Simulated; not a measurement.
Input file:

```yaml
crystal:
  lattice:
    - [-0.0341855896, 2.6413994974, 2.6670055897]
    - [2.669176944, -0.0094268551, 2.6422468552]
    - [2.6609416858, 2.6084055047, -0.0011915968]
  atoms:
    - { symbol: "Y", position: [-0.02876707, 0.0124717097, 0.0705874222] }
    - { symbol: "N", position: [0.77876707, 0.7375282903, 0.6794125778] }
basis:
  ecutwfc: 500
kpoints:
  mp_grid: { grid: [10, 10, 10] }
hamiltonian:
  xc: r2scan
scf:
  occupations: { method: gaussian, width: 0.02 }
output:
  forces: true
  stress: true
  eigenvalues: true
```

Command:
```bash
dft run input.yaml --threads 1 --pin off --max-ram 2560MiB --backend cpu --events-out ev --progress --plain --runs-dir out
```

All numbers below come from DFT r2SCAN, scalar-relativistic, plane waves, PAW.

Abridged output:

```
Pseudopotentials: kind: paw
Pseudopotential: Y, paw, valence charge 11, recommended cutoff 500 eV (meta_gga)
Pseudopotential: N, paw, valence charge 5, recommended cutoff 500 eV (meta_gga)
Functional definition: r2SCAN
Crystal: 2 atoms, lattice volume = 37.451 Å³
Basis set: ecut = 500 eV, 943 PW (Γ), exchange–correlation on 120×120×120 points (64 copies of the dense FFT grid, shifted against one another)
Bands: 12, of which v1, the nominal top of the filled ones, is band 8 counted from 1 (7 counted from 0)
Symmetry: 1 space group operations
Space group: P1 (ITA 1), of the structure as read, at distance tolerance 3.3e-5 Å
k-points: 504 of 1000 (time reversal used)
Initial density: superposition of atomic densities (neutral atoms: chi_scale 0, normalization atom), corrected by the library's trained network
Initial wavefunctions: pseudopotential atomic-orbital guess
Functional: x = r2scan, c = r2scan; τ floored in thin density (d = 2e-4 eV/Å³)
SCF iter   1: F=—  HF=-4246.484952 eV  |F-HF|=—  |Δ(HF+E_count)|=         —  Δρ=1.07e-2  dr2=5.51e-2  dr2_τ=1.38e-1  ethr=1.77e-3  ⟨swp⟩=6.1  Hψ=35495  notcnv=0
SCF iter   2: F=—  HF=-4246.532468 eV  |F-HF|=—  |Δ(HF+E_count)|=   4.75e-2  Δρ=9.68e-3  dr2=2.81e-2  dr2_τ=5.74e-3  ethr=3.44e-4  ⟨swp⟩=2.0  Hψ=14133  notcnv=0
SCF iter   3: F=—  HF=-4246.527041 eV  |F-HF|=—  |Δ(HF+E_count)|=   5.43e-3  Δρ=3.23e-3  dr2=2.24e-3  dr2_τ=1.88e-4  ethr=1.75e-4  ⟨swp⟩=2.0  Hψ=9991  notcnv=0
SCF iter   4: F=—  HF=-4246.527116 eV  |F-HF|=—  |Δ(HF+E_count)|=   7.59e-5  Δρ=6.08e-4  dr2=9.46e-5  dr2_τ=2.26e-5  ethr=1.40e-5  ⟨swp⟩=2.4  Hψ=9754  notcnv=0
SCF iter   5: F=—  HF=-4246.527120 eV  |F-HF|=—  |Δ(HF+E_count)|=   3.24e-6  Δρ=1.34e-4  dr2=6.34e-6  dr2_τ=3.61e-7  ethr=5.91e-7  ⟨swp⟩=2.9  Hψ=9881  notcnv=0
SCF iter   6: F=—  HF=-4246.527121 eV  |F-HF|=—  |Δ(HF+E_count)|=   8.30e-7  Δρ=3.04e-5  dr2=3.18e-7  dr2_τ=3.45e-8  ethr=3.97e-8  ⟨swp⟩=2.0  Hψ=7827  notcnv=0
SCF iter   7: F=-4246.527121 eV  HF=-4246.527121 eV  |F-HF|=2.31e-9  |Δ(HF+E_count)|=   8.62e-8  Δρ=5.70e-6  dr2=1.06e-8  dr2_τ=6.58e-10  ethr=6.25e-10  ⟨swp⟩=5.2  Hψ=27929  notcnv=0
SCF 1 converged in 7 iterations: F = -4246.527121 eV  dr2 = 1.06e-8
SCF converged after 7 iterations
Free energy (F): -4246.527121 eV
Harris-Foulkes:  -4246.527121 eV  (|F-HF|=2.31e-9)
Internal energy: -4246.527121 eV  (E = F + TS)
E sigma→0 (E₀):  -4246.527121 eV
Fermi energy:    9.105503 eV
--- Per-component energies (eV) ---
  E_band       = -112.375094
  E_kinetic    = 441.665931
  E_local      = -854.769322  (includes V_loc(G=0)·N_el)
  E_nonlocal   = 96.029509
  E_hartree    = 283.597495
  E_xc         = -230.132467
  E_vxc        = -310.583400  (∫ρ·V_xc dr)
  E_paw        = -2970.728125  (= ΣΔE_a)
  E_vpaw       = -69.427346  (= ΣTr[D̂ρ^β])
  E_aug_tail   = 0.000020  (compensation charges beyond the density's cutoff)
  E_vtau       = 17.515513  (kinetic-family band-sum trace: ∫τ·v_τ [+ j·A + Jᵃ·Aᵃ] dr)
  E_ewald      = -1012.006645
  E_core_change = -0.183518  (= ΣΔE_core)
  E_smearing   =  0.000000  (= −TS)
--- Forces (eV/Å), atoms counted from 1 ---
  atom   1  Y     -4.62032983    -3.41528662     3.67746024
  atom   2  N      4.62038199     3.41531553    -3.67748378
--- Stress (GPa, compression-positive) ---
        4.503028       8.452825     -11.127164
        8.452822      13.774827     -19.778193
      -11.127159     -19.778192      18.336933
  P = ⅓ Tr σ = 12.2049 GPa (122.049 kbar)
--- Band table (eV; the first three rows and the last of 504) ---
  k-point 0: bands = ["-33.4895", "-13.1589", "-12.8199", "-12.7071", "-4.4591", "6.1161", "6.4622", "6.9467", "10.2033", "13.5846", "13.6333", "15.4168"]
  k-point 1: bands = ["-33.4835", "-13.2577", "-12.8269", "-12.7188", "-4.2843", "6.0940", "6.4881", "7.0010", "10.5075", "13.3139", "13.4396", "15.9003"]
  k-point 2: bands = ["-33.4678", "-13.5027", "-12.8453", "-12.7486", "-3.8441", "5.9698", "6.8279", "7.1194", "11.0402", "12.9409", "13.2317", "16.4911"]
  k-point 503: bands = ["-33.4417", "-13.4566", "-13.1118", "-12.7746", "-4.0060", "6.0069", "6.3318", "7.0877", "12.6956", "14.0801", "15.0178", "15.6303"]
```

The calculation finished and met its thresholds.

The r2SCAN single point behind this (2 atoms in its input) took 91 s of wall time on one thread (processor not recorded). The program was a development build.
